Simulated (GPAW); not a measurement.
The system is TlCl.

```xyz
2
Lattice="3.8340 0.0000 0.0000 0.0000 3.8340 0.0000 0.0000 0.0000 3.8340" Properties=species:S:1:pos:R:3 pbc="T T T"
Tl    0.0000    0.0000    0.0000
Cl    1.9170    1.9170    1.9170
```

Base run:

* Program: GPAW 26.7.0
* Functional: BLYP
* Potentials or basis: PAW data sets generated in the run's folder for this functional
* Cutoff: 600 eV
* Basis: pw
* k mesh: 7 × 7 × 7
* Occupations: fermi-dirac, width 0.05 eV
* Spin: no spin polarisation

Its results: pressure 3.5 GPa.

Q: The run is repeated on the same cell with these changes: functional from BLYP to PBEsol. What comes out?

A: Pressure -1.5 GPa.

PBEsol binds more tightly than BLYP, so the same cell stands under less pressure.

Wall-clock times with 2 atoms in the input: BLYP band structure, 53 s; PBEsol band structure, 63 s. They ran on one thread of Intel Xeon at 2.7 GHz. Each time covers all that its run computed. The hosts were shared with other jobs.
